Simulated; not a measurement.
## ZrN: frozen-core PAW against all-electron methods

```
CELL_PARAMETERS angstrom
0.00000 2.28423 2.23855
2.28423 0.00000 2.23855
2.28423 2.28423 0.00000
ATOMIC_POSITIONS crystal
Zr 0.00000 0.00000 0.00000
N 0.50000 0.50000 0.50000
```

Atoms are numbered in the order listed.

Conventional cell: a = 3.230 Å, b = 3.230 Å, c = 4.477 Å, α = 90.00°, β = 90.00°, γ = 90.00°. Zr (atom 1) has 6 N at 2.24 to 2.28 Å as nearest neighbours. N (atom 2) has 6 Zr at 2.24 to 2.28 Å as nearest neighbours.

The geometry is COD entry 4303945, unchecked; take it as a test cell. The listed cell was then made from it by scaling, straining or moving an atom.

Spin polarisation is left out, and whether a magnetic state lies lower isn't shown here.

All numbers are computed: DFT, LDA, PAW with the program's default frozen-core files, scalar-relativistic; DFT, LDA, all-electron PAW with datasets made for the crystal, scalar-relativistic; DFT, LDA, all-electron LAPW, scalar-relativistic.

For PAW: a Γ-centred 9×9×9 k mesh, Fermi–Dirac smearing of 0.03 eV, cutoff 420 eV, no spin polarisation; the PAW files were made with PBE, and the program remakes their frozen cores for this functional. The crystal-made all-electron datasets (AE datasets) take a cutoff of 340 eV at this cell. LAPW targets a basis error of 0.25 meV/atom. The runs share mesh, smearing and spin set-up. Plane-wave (PAW) pressures include the program's estimate of the Pulay term.

Stress and pressure are positive in compression.

Spin–orbit coupling is left out, which moves gradients at and beside heavy atoms by some per cent and at worst by a factor of two.

In a metal, gradients converge slowly with the k mesh: the values move by tens of per cent from one mesh to another, at times in sign, so only the comparison on one mesh counts.

```tsv
quantity	PAW	AE datasets	LAPW
pressure (GPa)	-2.22	-2.14	-2.14
stress xx (GPa)	-5.25	-5.18	-5.18
stress zz (GPa)	3.85	3.93	3.93
field gradient Vzz at Zr1 (10²¹ V/m²)	-4.03	-4.07	–
field gradient Vzz at N2 (10²¹ V/m²)	-0.72	-0.72	–
```

PAW's pressure differs from the LAPW value by -0.07 GPa. Datasets made for the crystal and LAPW share parts of one code, so their agreement isn't an independent check.

Cost: 3 timed runs behind this (inputs of 2 atoms) needed 3.3 to 19 s of wall time each, on one thread of Intel Xeon Platinum 8259CL (Skylake/Cascade Lake). Launch command: `dft run input.yaml --threads 1 --pin off --max-ram 3072MiB --backend cpu --events-out ev --progress --plain --runs-dir out`. The hosts were shared with other jobs. The program was a development build.
